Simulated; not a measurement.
**BaTe: the effect of functional**

BaTe:

```
CELL_PARAMETERS angstrom
0.00000 3.45487 3.45487
3.45487 0.00000 3.45487
3.45487 3.45487 0.00000
ATOMIC_POSITIONS crystal
Ba 0.00000 0.00000 0.00000
Te 0.50000 0.50000 0.50000
```

The cell isn't the ideal one: volume scaled by 1.04.

Alike in all runs:

- Program: an electronic-structure code
- Task: single point
- Potentials or basis: all-electron LAPW, scalar-relativistic
- Basis error allowed: 0.001 eV/atom
- k mesh: 7 × 7 × 7
- Occupations: fermi-dirac, width 0.05 eV
- Spin: no spin polarisation

```csv
functional,cutoff,gap on the mesh (eV),pressure (GPa)
LDA,131 eV (chosen from the basis error),1.45,-0.6
PBEsol,132 eV (chosen from the basis error),?,?
r2SCAN,131 eV (chosen from the basis error),1.92,2.3
```

Task: What does the run with functional PBEsol give?

Result: gap on the mesh 1.48 eV; pressure 0.5 GPa.

Caveats: spin-orbit coupling is left out, which moves the levels of the heavy elements; an odd mesh through Γ misses points on the zone boundary, where band edges often lie.

Wall time of the runs with 2 atoms in the input: LDA single point, 3 s; PBEsol single point, 4.6 s; r2SCAN single point, 5.5 s. They ran on one thread of Intel Xeon 6975P-C (Granite Rapids). The times give a sense of scale, and aren't a controlled comparison. The hosts were shared, and the program was a development build.
